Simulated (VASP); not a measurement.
**HfSc under changes of volume**

One of the cells (23.667 Å³/atom); the others are scaled copies at fixed shape and fractional positions:

```
Hf Sc
1.0
     3.26158    0.00000    0.00000
    -1.63079    2.82461    0.00000
     0.00000    0.00000    5.13793
Hf Sc
1 1
Direct
  0.66667 0.33333 0.50000
  0.33333 0.66667 0.00000
```

The cell comes from a database or a generator and needn't be the stable form of this composition.

- Program: VASP 6.6.1
- Functional: PBE
- Potentials or basis: VASP PAW PBE potentials, release 64 (Hf_pv, Sc_sv)
- Cutoff: 520 eV
- k mesh: 9 × 9 × 5
- Occupations: fermi-dirac, width 0.05 eV
- Spin: no spin polarisation

```tsv
volume (Å³/atom)	energy over the lowest point (meV/atom)	pressure (GPa)
21.811	19.39	5.3
22.275	6.91	3.3
22.739	0.00	1.5
23.667	0.99	-1.7
24.131	8.03	-3.1
24.595	?	?
```

Question: What does the run at 24.595 Å³/atom give?

Answer: Energy over the lowest point 18.92 meV/atom; pressure -4.4 GPa.

Worked out: A Birch-Murnaghan fit of order 3 (a polynomial in V^(-2/3)) to the other rows has its minimum at 23.15 Å³/atom with B0 = V·E''(V) = 81 GPa and B' = 3.6 at fixed shape and positions, which overstates the stiffness. It gives 18.93 meV/atom at 24.595 Å³/atom, against the run's 18.92, and -dE/dV = -4.4 GPa, against -4.4.

Energies are extrapolated to zero smearing.

Timing: 6 timed runs behind this (PBE equation of state; inputs of 2 atoms) took 21 to 40 s of wall time each (median 27 s), on one MPI rank of Intel Xeon Platinum 8559C (Emerald Rapids). Launch command: `mpirun -np 1 vasp_std > vasp.out`. The hosts were shared with other jobs.
